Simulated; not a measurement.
Input of a run:

File input.yaml:

```yaml
crystal:
  lattice:
    - [3.115202, 0.0, 0.0]
    - [0.0, 3.115202, 0.0]
    - [0.0, 0.0, 3.115202]
  atoms:
    - { symbol: Rh, position: [0.0, 0.0, 0.0] }
    - { symbol: Ti, position: [0.5, 0.5, 0.5] }
kpoints:
  mp_grid: { grid: [9, 9, 9] }
scf:
  occupations: { method: fermi_dirac, width: 0.05 }
hamiltonian:
  xc: pbesol
  pseudopotentials: { kind: all_electron, lapw: { basis_error: 0.001 } }
output:
  forces: true
  stress: true
  eigenvalues: true
  populations: true
```

Potentials or basis: all-electron LAPW, scalar-relativistic.

Launch:

```console
$ dft run input.yaml --threads 1 --pin off --max-ram 3072MiB --backend cpu --events-out ev --progress --plain --runs-dir out
```

(1) Estimate the band gap on the k mesh.

(2) Estimate the pressure.

Answers

(1) none (metal or under the smearing width).

(2) -8.0 GPa.

The PBEsol single point behind this (2 atoms in its input) took 11 s of wall time on one thread of Arm Neoverse V1, with a peak memory of 0.3 GiB. The host was shared, and the program was a development build.
